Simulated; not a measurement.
An input and the part of its output that reports the observables at the nuclei.

The start is a computed structure from the Materials Project (it need not be an observed phase).

```yaml
crystal:
  lattice:
    - [2.9060369169, 1.6778011962, 7.1622879309]
    - [-2.9060369169, 1.6778011962, 7.1622879309]
    - [0.0, -3.3556023925, 7.1622879309]
  atoms:
    - { symbol: Ba, position: [0.2051382, 0.2051382, 0.2051382] }
    - { symbol: Ba, position: [0.7948618, 0.7948618, 0.7948618] }
    - { symbol: Ba, position: [0.0, 0.0, 0.0] }
    - { symbol: V, position: [0.59257104, 0.59257104, 0.59257104] }
    - { symbol: V, position: [0.40742896, 0.40742896, 0.40742896] }
    - { symbol: O, position: [0.67203079, 0.67203079, 0.67203079] }
    - { symbol: O, position: [0.32796921, 0.32796921, 0.32796921] }
    - { symbol: O, position: [0.24290171, 0.72678537, 0.72678537] }
    - { symbol: O, position: [0.72678537, 0.72678537, 0.24290171] }
    - { symbol: O, position: [0.72678537, 0.24290171, 0.72678537] }
    - { symbol: O, position: [0.75709829, 0.27321463, 0.27321463] }
    - { symbol: O, position: [0.27321463, 0.75709829, 0.27321463] }
    - { symbol: O, position: [0.27321463, 0.27321463, 0.75709829] }
kpoints:
  mp_grid: { grid: [4, 4, 4] }
scf:
  occupations: { method: fermi_dirac, width: 0.02 }
hamiltonian:
  xc: pbe
  pseudopotentials: { kind: paw }
output:
  forces: true
  stress: true
  populations: true
  efg:
    quadrupole_moments_barn: { Ba: 0.236, V: -0.052, O: -0.02558 }
    contact_densities: true
relax:
  f_tol: 0.02
  max_steps: 60
```

```sh
dft run input.yaml --threads 1 --pin off --max-ram 2560MiB --backend cpu --events-out ev --progress --plain --runs-dir out
```

The run relaxes the ions first, and the block belongs to the relaxed positions.

Of the output, the block on the nuclei alone is shown; the set-up, the SCF iterations, energies, forces and stress are cut. One atom of each set with nearly equal values is shown.

```
--- PAW observables at the nuclei: V_zz in 10²¹ V/m², potentials from the cell's mean, atoms counted from 1 ---
  atom   1  Ba V_zz =    -9.478690   η = 0.0000   by run symmetry: allowed   C_q = -54.0897 MHz
            electrostatic potential = -9623.658443 V   contact ρ = 2065454.547073 e/Å³
  atom   3  Ba V_zz =   -19.472112   η = 0.0000   by run symmetry: allowed   C_q = -111.1167 MHz
            electrostatic potential = -9623.836319 V   contact ρ = 2065452.296821 e/Å³
  atom   4  V  V_zz =    -0.886145   η = 0.0000   by run symmetry: allowed   C_q = +1.1142 MHz
            electrostatic potential = -2690.312345 V   contact ρ = 66021.441289 e/Å³
  atom   6  O  V_zz =    +0.663137   η = 0.0000   by run symmetry: allowed   C_q = -0.4102 MHz
            electrostatic potential = -624.791158 V   contact ρ = 2159.124789 e/Å³
  atom   8  O  V_zz =    -1.775478   η = 0.1637   by run symmetry: allowed   C_q = +1.0982 MHz
            electrostatic potential = -624.682881 V   contact ρ = 2158.745278 e/Å³
```

The relaxation (4 steps) took 49 s of wall time (49 s of CPU time) and 0.64 GiB at its peak, on 1 thread of Arm Neoverse V1 (aarch64; 8 cores open to the job, memory cap 2.5 GiB, no GPU), a shared host with a load of 0.3 a core.

Without spin–orbit coupling (the program notes it for Ba) the gradients can shift by some per cent, and by up to a factor of two, as the program warns.
